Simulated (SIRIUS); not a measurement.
CsH under changes of volume

One of the cells (32.401 Å³/atom); the others are scaled copies at fixed shape and fractional positions:

```
CELL_PARAMETERS angstrom
0.00000 3.18800 3.18800
3.18800 0.00000 3.18800
3.18800 3.18800 0.00000
ATOMIC_POSITIONS crystal
Cs 0.00000 0.00000 0.00000
H 0.50000 0.50000 0.50000
```

* Program: SIRIUS 7.12.0
* Functional: PBEsol
* Potentials or basis: all-electron FP-LAPW
* Cutoff: 170 eV
* Basis: apw+lo standard
* k mesh: 7 × 7 × 7
* Occupations: fermi-dirac, width 0.05 eV
* Spin: no spin polarisation

```tsv
volume (Å³/atom)	energy over the lowest point (meV/atom)	gap on the mesh (eV)
30.457	?	?
31.105	0.00	2.37
31.753	1.17	2.39
32.401	3.02	2.41
33.049	5.39	2.43
33.697	8.47	2.45
34.345	11.88	2.47
```

What does the run at 30.457 Å³/atom give?

Energy over the lowest point 0.01 meV/atom; gap on the mesh 2.34 eV.

Worked out: A Birch-Murnaghan fit of order 3 (a polynomial in V^(-2/3)) to the other rows has its minimum at 30.46 Å³/atom, just outside them, with B0 = V·E''(V) = 9.8 GPa and B' = 4.2. It gives -0.40 meV/atom at 30.457 Å³/atom, against the run's 0.01. A straight line through the other rows of the gap, of slope 1.01 eV per unit of ln V (its deformation potential), extrapolates to 2.35 eV, against the run's 2.34.

Energies are extrapolated to zero smearing.

Caveats: spin-orbit coupling is left out, which moves the levels of the heavy elements; an odd mesh through Γ misses points on the zone boundary, where band edges often lie.

Run times: 7 timed runs behind this (PBEsol equation of state; inputs of 2 atoms) took 45 to 48 s of wall time each (median 46 s), on one thread of Arm Neoverse V2. The hosts were shared, so the times are rough.
